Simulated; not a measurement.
**PbI2: stress in a strained cell**

PbI2 is deformed so: equal xx and yy strain of -2 %. What stress and forces result, by LAPW, PAW and all-electron datasets made for the crystal?

Program: an electronic-structure code. Level of theory: DFT PBEsol, scalar-relativistic. These are calculated values, not measurements.

**1. The system as given**

It takes space group P-3m1 (No. 164, trigonal). The conventional cell has a = 4.555 Å, b = 4.555 Å, c = 6.977 Å, α = 90.00°, β = 90.00°, γ = 120.00°. Pb (site symmetry -3m) has 6 I at 3.21 Å in its first shell of neighbours. Around I (site symmetry 3m) lie 3 Pb at 3.21 Å.

Structure file:

```cif
data_structure
_symmetry_space_group_name_H-M 'P 1'
_symmetry_Int_Tables_number 1
_cell_length_a 4.5550
_cell_length_b 4.5550
_cell_length_c 6.9770
_cell_angle_alpha 90.000
_cell_angle_beta 90.000
_cell_angle_gamma 120.000
_cell_volume 125.37
loop_
_atom_site_label
_atom_site_type_symbol
_atom_site_fract_x
_atom_site_fract_y
_atom_site_fract_z
_atom_site_occupancy
Pb1 Pb 0.00000 0.00000 0.00000 1
I1 I 0.33333 0.66667 0.26500 1
I2 I 0.66667 0.33333 0.73500 1
```

Atoms are numbered in the order of the input: Pb1, I2, I3.

**2. The deformed structure**

Space group P-3m1 before, P-3m1 after.

**3. Full-potential LAPW**

input.yaml

```yaml
crystal:
  lattice:
    - [4.4639018187, 0.0, 0.0]
    - [-2.2319509093, 3.865852375, 0.0]
    - [0.0, 0.0, 6.977]
  atoms:
    - { symbol: Pb, position: [0.0, 0.0, 0.0] }
    - { symbol: I, position: [0.3333333333, 0.6666666667, 0.265] }
    - { symbol: I, position: [0.6666666667, 0.3333333333, 0.735] }
kpoints:
  mp_grid: { grid: [8, 8, 5] }
  band_path:
    path:
      - [0.0, 0.0, 0.0]
      - [0.5, 0.0, 0.0]
      - [0.3333333333, 0.3333333333, 0.0]
      - [0.0, 0.0, 0.0]
      - [0.0, 0.0, 0.5]
      - [0.5, 0.0, 0.5]
      - [0.3333333333, 0.3333333333, 0.5]
      - [0.0, 0.0, 0.5]
      - [0.5, 0.0, 0.5]
    npoints: 5
scf:
  occupations: { method: fermi_dirac, width: 0.02 }
hamiltonian:
  xc: pbesol
  pseudopotentials: { kind: all_electron, lapw: { basis_error: 0.001 } }
output:
  forces: true
  stress: true
  eigenvalues: true
```

The run is started by

```bash
$ dft run input.yaml --threads 1 --pin off --max-ram 4096MiB --backend cpu --events-out ev --progress --plain --runs-dir out
```

The log of the run:

```text
LAPW: plane waves up to 6.963 Å⁻¹, error target 1.0e-3 eV per atom; small_component_spin mean_spin; I in spheres of 1.541 Å, 25 of its electrons in bands, Dirac shells []; Pb in spheres of 1.631 Å, 36 of its electrons in bands, Dirac shells []
Engine: dft
Pseudopotentials: kind: all_electron
Pseudopotential: Pb, LAPW, valence charge 36, Koelling and Harmon's equation, gaussian nucleus
Pseudopotential: I, LAPW, valence charge 25, Koelling and Harmon's equation, gaussian nucleus
Functional definition: PBEsol
  exchange = pbesol_x
  correlation = pbesol_c
Crystal: 3 atoms, lattice volume = 120.401 Å³
Basis set: ecut = 184.70075468533693 eV, 687 PW (Γ), exchange–correlation at level 2
Bands: 52, of which v1, the nominal top of the filled ones, is band 43 counted from 1 (42 counted from 0)
Symmetry: 12 space group operations
Space group: P-3m1 (ITA 164), of the structure as read, at distance tolerance 4.9e-5 Å
k-points: 40 of 320
Non-local potential: Pb, projectors of the file, none
Non-local potential: I, projectors of the file, none
Initial density: superposition of atomic densities (chi_scale 0.1, normalization cell, long waves kept (reshape's long-wave potential 0.14 eV rms))
Initial wavefunctions: plane waves of lowest kinetic energy (no species holds an atomic orbital)
Functional: x = pbesol(κ = 0.804, μ = 0.12345679012345678), c = pbesol(β = 0.046)
iter 1 solved again at ethr=5.28e-4 eV; its pass at ethr=1.00e-1 eV (dr2=4.54e-1 eV) is discarded
SCF iter   1: F=—  HF=-955039.688504 eV  |F-HF|=—  |Δ(HF+E_count)|=         —  Δρ=1.15e-2  dr2=4.53e-1  ethr=5.28e-4  ⟨swp⟩=2.8  Hψ=12991  notcnv=0
preconditioner: auto → Resta (q_TF=auto, 2.580 Å⁻¹)  ε∞=2.4  [insulator: Δε(μ)=2.409 eV  Ē_g=15.045 eV  σ=0.020 eV  W_gap=1.00  n_scr=34 (ndim 8)  ℏωp=17.9 eV  f_vac=0.233  D(μ)=0.00/eV (n_scr^D=0)  ε∞_Penn≈2.4]
SCF iter   2: F=—  HF=-955039.562402 eV  |F-HF|=—  |Δ(HF+E_count)|=   1.26e-1  Δρ=5.31e-3  dr2=6.11e-2  ethr=5.27e-4  ⟨swp⟩=3.0  Hψ=6527  notcnv=0  defer=2
SCF iter   3: F=—  HF=-955039.557938 eV  |F-HF|=—  |Δ(HF+E_count)|=   4.46e-3  Δρ=2.61e-3  dr2=1.63e-2  ethr=7.11e-5  ⟨swp⟩=2.0  Hψ=6431  notcnv=0
iter 4 solved again at ethr=7.86e-7 eV; its pass at ethr=1.89e-5 eV (dr2=6.76e-4 eV) is discarded
SCF iter   4: F=—  HF=-955039.558825 eV  |F-HF|=—  |Δ(HF+E_count)|=   8.87e-4  Δρ=5.40e-4  dr2=6.77e-4  ethr=7.86e-7  ⟨swp⟩=2.0  Hψ=10599  notcnv=0
SCF iter   5: F=—  HF=-955039.558833 eV  |F-HF|=—  |Δ(HF+E_count)|=   8.15e-6  Δρ=9.75e-5  dr2=1.45e-5  ethr=7.86e-7  ⟨swp⟩=2.0  Hψ=6095  notcnv=0
SCF iter   6: F=—  HF=-955039.558831 eV  |F-HF|=—  |Δ(HF+E_count)|=   1.52e-6  Δρ=4.36e-5  dr2=4.07e-6  ethr=1.69e-8  ⟨swp⟩=3.0  Hψ=6308  notcnv=0
SCF iter   7: F=—  HF=-955039.558833 eV  |F-HF|=—  |Δ(HF+E_count)|=   1.48e-6  Δρ=1.86e-5  dr2=6.42e-7  ethr=4.73e-9  ⟨swp⟩=3.0  Hψ=6227  notcnv=0
SCF iter   8: F=-955039.558834 eV  HF=-955039.558834 eV  |F-HF|=6.80e-8  |Δ(HF+E_count)|=   1.67e-6  Δρ=5.73e-6  dr2=8.06e-8  ethr=7.47e-10  ⟨swp⟩=3.0  Hψ=6400  notcnv=0
SCF 1 converged in 8 iterations: F = -955039.558834 eV  dr2 = 8.06e-8
NSCF: frozen V_eff on 41 k-points
SCF converged after 8 iterations
Free energy (F): -955039.558834 eV
Harris-Foulkes:  -955039.558834 eV  (|F-HF|=6.80e-8)
Internal energy: -955039.558834 eV  (E = F + TS)
E sigma→0 (E₀):  -955039.558834 eV
Fermi energy:    8.911276 eV
--- Per-component energies (eV) ---
  E_band       = -5148.562295
  E_kinetic    = 1064422.785297
  E_xc         = -20145.053427
  E_electrostatic = -1999317.290704  (all electrons and nuclei)
  E_smearing   = -0.000000  (= −TS)
  E_closure    = 0.000000  (closes the sum)
  E_atoms      = -955030.282256  (free atoms, spherical and without spin; not in F)
  Σ components = -955039.558834   (vs F -955039.558834, Δ=0.00e0)
  Basis errors (estimates in eV, not in F): energy 4.7e-4 per atom: plane waves 4.2e-4 (2.3e-4 summed), levels above the bands 3.8e-168, relativity 1.1e-8, radial functions 4.2e-5, core shells 1.1e-8; eigenvalues (radial functions only) 4.3e-5; not estimated: angular momenta, meshes, grids; target (lapw.basis_error) 1.0e-3; muffin-tin radii I 1.541 Å, Pb 1.631 Å
--- Forces (eV/Å), atoms counted from 1 ---
  atom   1  Pb    -0.00000000     0.00000000     0.00000000
  atom   2  I      0.00000000    -0.00000000     0.20496537
  atom   3  I     -0.00000000     0.00000000    -0.20496537
  max |Σ_I F_I| component: 1.16e-18 eV/Å
--- Stress (GPa, compression-positive) ---
        1.307759      -0.000000       0.000000
       -0.000000       1.307759      -0.000000
        0.000000      -0.000000       1.228461
  P = ⅓ Tr σ = 1.2813 GPa (12.813 kbar)
--- Band table (eV; the first three rows and the last of 40) ---
  k-point 0: bands = ["-166.1893", "-166.1893", "-130.9269", "-119.9742", "-119.9718", "-119.9718", "-119.9709", "-119.9694", "-119.9694", "-119.9692", "-113.2578", "-113.2578", "-113.2523", "-113.2523", "-113.2523", "-113.2523", "-72.7192", "-72.7191", "-72.7191", "-36.1725", "-36.1725", "-36.1720", "-36.1720", "-36.1719", "-36.1718", "-36.1669", "-36.1669", "-36.1668", "-36.1668", "-8.2529", "-8.2529", "-8.2290", "-8.2205", "-8.2205", "-4.6828", "-3.8665", "0.7952", "6.6328", "6.7333", "6.7333", "6.8454", "6.8454", "6.9574", "10.2193", "11.1804", "11.1804", "14.1534", "15.0866", "15.5853", "15.6816", "15.6816", "16.5382"]
  k-point 1: bands = ["-166.1893", "-166.1893", "-130.9269", "-119.9742", "-119.9718", "-119.9718", "-119.9709", "-119.9694", "-119.9694", "-119.9692", "-113.2578", "-113.2578", "-113.2523", "-113.2523", "-113.2523", "-113.2523", "-72.7192", "-72.7191", "-72.7191", "-36.1724", "-36.1724", "-36.1720", "-36.1720", "-36.1719", "-36.1718", "-36.1669", "-36.1669", "-36.1668", "-36.1668", "-8.2529", "-8.2529", "-8.2290", "-8.2205", "-8.2205", "-4.6364", "-3.9382", "0.8770", "6.1422", "6.6645", "6.6645", "6.9294", "6.9294", "7.4278", "10.1372", "11.1126", "11.1126", "14.2246", "14.8894", "15.4086", "15.4086", "16.1565", "16.8754"]
  k-point 2: bands = ["-166.1893", "-166.1893", "-130.9269", "-119.9742", "-119.9718", "-119.9718", "-119.9709", "-119.9694", "-119.9694", "-119.9692", "-113.2578", "-113.2578", "-113.2523", "-113.2523", "-113.2523", "-113.2523", "-72.7192", "-72.7191", "-72.7191", "-36.1724", "-36.1724", "-36.1721", "-36.1721", "-36.1719", "-36.1719", "-36.1669", "-36.1669", "-36.1668", "-36.1668", "-8.2529", "-8.2529", "-8.2289", "-8.2205", "-8.2205", "-4.5343", "-4.0798", "1.0142", "5.7269", "6.6058", "6.6058", "7.0134", "7.0134", "7.8172", "9.9958", "11.0073", "11.0073", "14.0600", "15.1389", "15.1389", "15.4502", "16.2303", "16.7338"]
  k-point 39: bands = ["-166.1893", "-166.1893", "-130.9269", "-119.9742", "-119.9718", "-119.9718", "-119.9709", "-119.9694", "-119.9694", "-119.9692", "-113.2578", "-113.2578", "-113.2523", "-113.2523", "-113.2523", "-113.2523", "-72.7192", "-72.7191", "-72.7191", "-36.1724", "-36.1724", "-36.1723", "-36.1721", "-36.1717", "-36.1716", "-36.1668", "-36.1667", "-36.1667", "-36.1666", "-8.2903", "-8.2672", "-8.2220", "-8.2130", "-8.2107", "-3.7789", "-3.7220", "0.2024", "4.4658", "4.7264", "5.1027", "6.7295", "6.8867", "7.6000", "11.1029", "11.2855", "12.0123", "14.3364", "14.9692", "15.8205", "16.2712", "16.8527", "17.0396"]
```

It took 50 s on 1 thread of Arm Neoverse V1, shared host; peak memory 0.46 GiB.

Read from it: pressure 1.28 GPa; gap 2.10 eV, direct at A; largest force 0.205 eV/Å.

**4. PAW on the default files**

input.yaml

```yaml
crystal:
  lattice:
    - [4.4639018187, 0.0, 0.0]
    - [-2.2319509093, 3.865852375, 0.0]
    - [0.0, 0.0, 6.977]
  atoms:
    - { symbol: Pb, position: [0.0, 0.0, 0.0] }
    - { symbol: I, position: [0.3333333333, 0.6666666667, 0.265] }
    - { symbol: I, position: [0.6666666667, 0.3333333333, 0.735] }
kpoints:
  mp_grid: { grid: [8, 8, 5] }
scf:
  occupations: { method: fermi_dirac, width: 0.02 }
hamiltonian:
  xc: pbesol
  pseudopotentials: { kind: paw }
output:
  forces: true
  stress: true
  eigenvalues: true
  efg: { contact_densities: true }
```

The run is started by

```bash
$ dft run input.yaml --threads 1 --pin off --max-ram 4096MiB --backend cpu --events-out ev --progress --plain --runs-dir out
```

The log of the run:

```text
I, Pb: output.efg is read without spin–orbit coupling, which moves field gradients at and beside such atoms by some per cent and up to a factor of two; PAW files take it under magnetization.noncollinear and magnetization.spin_orbit
Engine: dft
Pseudopotentials: kind: paw
Pseudopotential: Pb, paw, valence charge 14, recommended cutoff 420 eV (normal)
Pseudopotential: I, paw, valence charge 17, recommended cutoff 420 eV (normal)
Functional definition: PBEsol
  exchange = pbesol_x
  correlation = pbesol_c
Crystal: 3 atoms, lattice volume = 120.401 Å³
Basis set: ecut = 420 eV, 2333 PW (Γ), exchange–correlation on 60×60×96 points (8 copies of the dense FFT grid, shifted against one another)
Bands: 29, of which v1, the nominal top of the filled ones, is band 24 counted from 1 (23 counted from 0)
Symmetry: 12 space group operations
Space group: P-3m1 (ITA 164), of the structure as read, at distance tolerance 4.9e-5 Å
k-points: 40 of 320
Non-local potential: Pb, projectors of the file, l = 0: 2, l = 1: 2, l = 2: 2, l = 3: 2
Non-local potential: I, projectors of the file, l = 0: 2, l = 1: 2, l = 2: 2, l = 3: 2
PAW form: soft (Blöchl's): semilocal exchange-correlation on the pseudo side does not see the compensation charge
PAW frozen core: Pb, regenerated for the run's functional, and the local potential with it (the file was generated under x = pbe(κ = 0.804, μ = 0.2195149727645171), c = pbe(β = 0.06672455060314922))
PAW frozen core: I, regenerated for the run's functional, and the local potential with it (the file was generated under x = pbe(κ = 0.804, μ = 0.2195149727645171), c = pbe(β = 0.06672455060314922))
PAW one-centre angular grid: Pb, 590 points (default); XC on 64 Gauss nodes
PAW one-centre angular grid: I, 590 points (default); XC on 64 Gauss nodes
Initial density: superposition of atomic densities (neutral atoms: chi_scale 0, normalization atom), corrected by the library's trained network
Initial wavefunctions: pseudopotential atomic-orbital guess
Functional: x = pbesol(κ = 0.804, μ = 0.12345679012345678), c = pbesol(β = 0.046)
SCF iter   1: F=—  HF=-26621.342790 eV  |F-HF|=—  |Δ(HF+E_count)|=         —  Δρ=1.99e-3  dr2=8.51e-3  ethr=1.77e-3  ⟨swp⟩=9.2  Hψ=6047  notcnv=0
preconditioner: auto → Resta (q_TF=auto, 2.341 Å⁻¹)  ε∞=2.8  [insulator: Δε(μ)=2.157 eV  Ē_g=13.428 eV  σ=0.020 eV  W_gap=1.00  n_scr=22 (ndim 8)  ℏωp=17.9 eV  f_vac=0.108  D(μ)=0.00/eV (n_scr^D=0)  ε∞_Penn≈2.8]
SCF iter   2: F=—  HF=-26621.338681 eV  |F-HF|=—  |Δ(HF+E_count)|=   4.11e-3  Δρ=1.16e-3  dr2=1.58e-3  ethr=1.77e-5  ⟨swp⟩=3.0  Hψ=2238  notcnv=0  defer=40
SCF iter   3: F=—  HF=-26621.338756 eV  |F-HF|=—  |Δ(HF+E_count)|=   7.50e-5  Δρ=2.93e-4  dr2=8.64e-5  ethr=3.28e-6  ⟨swp⟩=3.0  Hψ=2240  notcnv=0
automatic band count: iteration 3 solves 28 bands in place of 29: the levels show a gap, and the empty bands left out lie too high to hold charge; the band table lists the bands solved (type scf.n_extra_bands for more)
SCF iter   4: F=—  HF=-26621.338769 eV  |F-HF|=—  |Δ(HF+E_count)|=   1.27e-5  Δρ=1.24e-4  dr2=2.11e-5  ethr=1.80e-7  ⟨swp⟩=2.0  Hψ=2075  notcnv=0
SCF iter   5: F=—  HF=-26621.338792 eV  |F-HF|=—  |Δ(HF+E_count)|=   2.31e-5  Δρ=1.88e-5  dr2=6.88e-7  ethr=4.39e-8  ⟨swp⟩=2.0  Hψ=1447  notcnv=0
SCF iter   6: F=-26621.338794 eV  HF=-26621.338793 eV  |F-HF|=7.13e-8  |Δ(HF+E_count)|=   1.36e-6  Δρ=5.00e-6  dr2=4.73e-8  ethr=2.08e-10  ⟨swp⟩=8.2  Hψ=5046  notcnv=0
SCF 1 converged in 6 iterations: F = -26621.338794 eV  dr2 = 4.73e-8
SCF converged after 6 iterations
Free energy (F): -26621.338794 eV
Harris-Foulkes:  -26621.338793 eV  (|F-HF|=7.13e-8)
Internal energy: -26621.338794 eV  (E = F + TS)
E sigma→0 (E₀):  -26621.338794 eV
Fermi energy:    6.655333 eV
--- Per-component energies (eV) ---
  E_band       = -855.244457
  E_kinetic    = 666.087059
  E_local      = -5408.443614  (includes V_loc(G=0)·N_el)
  E_nonlocal   = 173.994520
  E_hartree    = 2633.391430
  E_xc         = -473.866446
  E_vxc        = -389.975994  (∫ρ·V_xc dr)
  E_paw        = -19725.498605  (= ΣΔE_a)
  E_vpaw       = -1163.702290  (= ΣTr[D̂ρ^β])
  E_aug_tail   = 0.000002  (compensation charges beyond the density's cutoff)
  E_ewald      = -4487.889539
  E_core_change = 0.886401  (= ΣΔE_core)
  E_smearing   = -0.000000  (= −TS)
  E_closure    = 0.000000  (closes the sum)
  Σ components = -26621.338794   (vs F -26621.338794, Δ=0.00e0)
--- Forces (eV/Å), atoms counted from 1 ---
  atom   1  Pb     0.00000000    -0.00000000     0.00000000
  atom   2  I      0.00000000     0.00000000     0.20370276
  atom   3  I     -0.00000000    -0.00000000    -0.20370276
  max |Σ_I F_I| component: 5.55e-17 eV/Å
--- Stress (GPa, compression-positive) ---
        1.297961      -0.000000       0.000000
       -0.000000       1.297961       0.000000
        0.000000       0.000000       1.218432
  P = ⅓ Tr σ = 1.2715 GPa (12.715 kbar)
--- PAW observables at the nuclei: V_zz in 10²¹ V/m², potentials from the cell's mean, atoms counted from 1 ---
  atom   1  Pb V_zz =    +1.216603   η = 0.0000   by run symmetry: allowed
            electrostatic potential = -17475.266548 V   contact ρ = 16512031.210159 e/Å³
  atom   2  I  V_zz =    +1.849262   η = 0.0000   by run symmetry: allowed
            electrostatic potential = -8887.934039 V   contact ρ = 1601689.286085 e/Å³
  atom   3  I  V_zz =    +1.849262   η = 0.0000   by run symmetry: allowed
            electrostatic potential = -8887.934039 V   contact ρ = 1601689.286085 e/Å³
--- Band table (eV; the first three rows and the last of 40) ---
  k-point 0: bands = ["-38.4306", "-38.4306", "-38.4303", "-38.4302", "-38.4301", "-38.4301", "-38.4246", "-38.4246", "-38.4246", "-38.4246", "-10.5019", "-10.5019", "-10.4781", "-10.4696", "-10.4696", "-6.9374", "-6.1207", "-1.4610", "4.3762", "4.4775", "4.4775", "4.5897", "4.5897", "4.7016", "7.9640", "8.9252", "8.9252", "11.8974"]
  k-point 1: bands = ["-38.4305", "-38.4305", "-38.4303", "-38.4302", "-38.4301", "-38.4301", "-38.4246", "-38.4246", "-38.4246", "-38.4246", "-10.5019", "-10.5019", "-10.4781", "-10.4696", "-10.4696", "-6.8909", "-6.1924", "-1.3792", "3.8862", "4.4088", "4.4088", "4.6737", "4.6737", "5.1713", "7.8820", "8.8575", "8.8575", "11.9689"]
  k-point 2: bands = ["-38.4305", "-38.4305", "-38.4302", "-38.4302", "-38.4302", "-38.4302", "-38.4246", "-38.4246", "-38.4246", "-38.4246", "-10.5019", "-10.5019", "-10.4780", "-10.4696", "-10.4696", "-6.7889", "-6.3340", "-1.2421", "3.4711", "4.3501", "4.3501", "4.7576", "4.7576", "5.5603", "7.7408", "8.7521", "8.7521", "11.8046"]
  k-point 39: bands = ["-38.4305", "-38.4305", "-38.4304", "-38.4302", "-38.4300", "-38.4300", "-38.4245", "-38.4245", "-38.4244", "-38.4244", "-10.5394", "-10.5162", "-10.4712", "-10.4621", "-10.4598", "-6.0330", "-5.9761", "-2.0542", "2.2102", "2.4708", "2.8471", "4.4737", "4.6309", "5.3434", "8.8475", "9.0302", "9.7570", "12.0819"]
```

It took 11 s on 1 thread of Arm Neoverse V1, shared host; peak memory 0.49 GiB.

This run gives: pressure 1.27 GPa; gap on the k mesh 2.18 eV; largest force 0.204 eV/Å; Vzz Pb1 1.22 (η = 0.00), I2 1.85 (η = 0.00) (10²¹ V/m²).

(Continued in part 2 of 2.)
